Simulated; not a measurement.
NiPt:

```
CELL_PARAMETERS angstrom
2.70994 0.00000 0.00000
0.00000 2.70994 0.00000
0.00000 0.00000 3.57832
ATOMIC_POSITIONS crystal
Pt 0.00000 0.00000 0.00000
Ni 0.50000 0.50000 0.50000
```

The cell comes from a database or a generator and needn't be the stable form of this composition.

A run of the program on this cell left the log below. Logs are shortened: lines on timing, memory, paths and dates and some standing lists are left out, and cuts for length are marked.

```text
Warning: RAYON_NUM_THREADS=2 ignored (pool sized by the plan → 2); use --threads N
Engine: dft, aarch64-unknown-linux-gnu
Pseudopotentials: kind: paw
Pseudopotential: Pt, paw, valence charge 18, recommended cutoff 420 eV (normal), Pt.paw
Pseudopotential: Ni, paw, valence charge 18, recommended cutoff 420 eV (normal), Ni.paw
Functional definition: RPBE
  parameter kappa = 0.804
  parameter beta = 0.06672455060314922
  exchange = rpbe_x(kappa = kappa, mu = beta*pi^2/3)
  correlation = pbe_c(beta = beta)
Crystal: 2 atoms, lattice volume = 26.278 Å³
Basis set: ecut = 420 eV, 519 PW (Γ), exchange–correlation on 40×40×48 points (8 copies of the dense FFT grid, shifted against one another)
Bands: 23, of which v1, the nominal top of the filled ones, is band 18 counted from 1 (17 counted from 0)
Symmetry: 16 space group operations
Space group: P4/mmm (ITA 123), of the structure as read, at distance tolerance 3.0e-5 Å
Magnetic group: BNS 123.339 (UNI 999), of the structure as read, at distance tolerance 3.0e-5 Å
k-points: 105 of 800
Non-local potential: Pt, projectors of the file, l = 0: 3, l = 1: 2, l = 2: 2, l = 3: 1
Non-local potential: Ni, projectors of the file, l = 0: 3, l = 1: 2, l = 2: 3, l = 3: 1
PAW form: soft (Blöchl's): semilocal exchange-correlation on the pseudo side does not see the compensation charge
PAW frozen core: Pt, regenerated for the run's functional, and the local potential with it (the file was generated under x = pbe(κ = 0.804, μ = 0.2195149727645171), c = pbe(β = 0.06672455060314922))
PAW frozen core: Ni, regenerated for the run's functional, and the local potential with it (the file was generated under x = pbe(κ = 0.804, μ = 0.2195149727645171), c = pbe(β = 0.06672455060314922))
PAW one-centre angular grid: Pt, 590 points (default); XC on 64 Gauss nodes
PAW one-centre angular grid: Ni, 590 points (default); XC on 64 Gauss nodes
Initial density: superposition of atomic densities (chi_scale 0.1, normalization cell)
Starting moments: Σ|m| = 1 μB on 1 of 2 sites
Initial wavefunctions: pseudopotential atomic-orbital guess
Functional: x = rpbe, c = pbe(β = 0.06672455060314922)
[... 17 lines left out ...]
SCF iter  15: F=-18381.691912 eV  HF=-18381.691912 eV  |F-HF|=1.46e-11  |Δ(HF+E_count)|=  8.48e-10  Δρ=5.21e-7 (↑3.23e-7 ↓5.21e-7)  dr2=2.03e-11  dr2_m=2.97e-11  M=1.123 μB ∫|m|=1.224 μB  ethr=1.57e-12  ⟨swp⟩=4.6  Hψ=16490  notcnv=0
SCF 1 converged in 15 iterations: F = -18381.691912 eV  dr2 = 2.03e-11
  greatest PAW one-centre occupation: 1.001 electrons in one spin orbital (limit 2), on the Ni atom at site 1 (counted from 0), in its partial waves of l = 1
SCF converged after 15 iterations
Magnetization: 1.1230 μB (18.5615 up, 17.4385 down)
Absolute magnetization: 1.2243 μB (∫|ρ↑−ρ↓|, with the PAW one-centre terms)
Spin contamination: 0.0124 ħ² per cell (⟨S²⟩ above its minimum at these occupations)
Per-site moments (μB) at R_I (Å): [(0.379768751946388, 1.081425245951643), (0.7833671400931387, 1.081425245951643)]
Free energy (F): -18381.691912 eV
Harris-Foulkes:  -18381.691912 eV  (|F-HF|=1.46e-11)
Internal energy: -18381.688421 eV  (E = F + TS)
E sigma→0 (E₀):  -18381.690167 eV
Entropy (-TS):   -0.003490 eV (-1.745 meV/atom)
Fermi energy:    20.992246 eV
--- Per-component energies (eV) ---
  E_band       = -404.044249
  E_kinetic    = 919.782956
  E_local      = -5020.443917  (includes V_loc(G=0)·N_el)
  E_nonlocal   = 836.793994
  E_hartree    = 2044.083872
  E_xc         = -347.033731
  E_vxc        = -412.276201  (∫ρ·V_xc dr)
  E_paw        = -11104.467894  (= ΣΔE_a)
  E_vpaw       = -816.069797  (= ΣTr[D̂ρ^β])
  E_aug_tail   = 0.000772  (compensation charges beyond the density's cutoff)
  E_ewald      = -5710.322807
  E_core_change = -0.081667  (= ΣΔE_core)
  E_smearing   = -0.003490  (= −TS)
  E_closure    = 0.000000  (closes the sum)
  Σ components = -18381.691912   (vs F -18381.691912, Δ=0.00e0)
--- Forces (eV/Å), atoms counted from 1 ---
  atom   1  Pt    -0.00000000    -0.00000000     0.00000000
  atom   2  Ni     0.00000000     0.00000000     0.00000000
  max |Σ_I F_I| component: 3.94e-31 eV/Å
--- Stress (GPa, compression-positive) ---
        9.696191       0.000000       0.000000
        0.000000       9.696191       0.000000
        0.000000       0.000000       9.495105
  P = ⅓ Tr σ = 9.6292 GPa (96.292 kbar)
--- Band table (eV; the first three rows and the last of 210) ---
  k-point 0 ↑: bands = ["-82.7401", "-77.5796", "-43.1238", "-42.9975", "-42.9975", "-31.7999", "-31.7223", "-31.7223", "11.2989", "14.8591", "14.9160", "17.8374", "17.8374", "18.7347", "19.2689", "19.8457", "20.7292", "20.8293", "20.8293", "24.0195", "31.8146", "32.7074", "32.7074"]
  k-point 1 ↑: bands = ["-82.7401", "-77.5796", "-43.1238", "-42.9975", "-42.9975", "-31.8020", "-31.7224", "-31.7224", "11.5079", "14.9131", "15.0002", "17.9086", "17.9086", "18.6504", "19.3132", "19.7666", "20.6404", "20.6404", "20.6778", "23.0330", "33.0459", "33.1439", "33.1439"]
  k-point 2 ↑: bands = ["-82.7400", "-77.5796", "-43.1238", "-42.9974", "-42.9974", "-31.8073", "-31.7224", "-31.7224", "12.0915", "15.0536", "15.2108", "18.1221", "18.1221", "18.4373", "19.4367", "19.5521", "20.1617", "20.1617", "20.5373", "21.1440", "34.3477", "34.3477", "35.5074"]
  k-point 104 ↓: bands = ["-81.7631", "-77.3200", "-42.1275", "-42.1073", "-42.1073", "-31.7315", "-31.7315", "-31.4642", "15.0220", "16.2423", "16.2423", "18.3064", "18.8673", "18.8673", "19.8174", "20.0893", "20.9815", "22.0442", "28.3864", "28.3864", "28.3865", "29.7252", "30.1856"]
```

Q: What input gives this log?

A: Single point with RPBE, collinear spin, ferromagnetic start. The files as run (others can give the same):

input.yaml
```yaml
crystal:
  lattice:
    - [2.7099397941, 0.0, 0.0]
    - [0.0, 2.7099397941, 0.0]
    - [0.0, 0.0, 3.57832]
  atoms:
    - { symbol: Pt, position: [0.0, 0.0, 0.0] }
    - { symbol: Ni, position: [0.5, 0.5, 0.5], spin: 1.0 }
hamiltonian:
  xc: rpbe
  pseudopotentials: { kind: paw }
magnetization:
  spin_polarized: true
kpoints:
  mp_grid: { grid: [10, 10, 8] }
scf:
  occupations: { method: gaussian, width: 0.05 }
output:
  forces: true
  stress: true
  eigenvalues: true
```

Potentials or basis: built-in PAW.
Launch:
```sh
$ dft run input.yaml --threads 2 --pin off --max-ram 5632MiB --backend cpu --events-out ev --progress --plain --runs-dir out
```

Caveat: the PAW data sets come from PBE, with cores solved anew for the run's functional, which leaves a small shift of forces and pressure.

The RPBE single point behind this (2 atoms in its input) took 7.4 s (wall time) on 2 threads of Arm Neoverse V2, with a peak memory of 0.4 GiB. The host was shared with other jobs. The program was a development build.
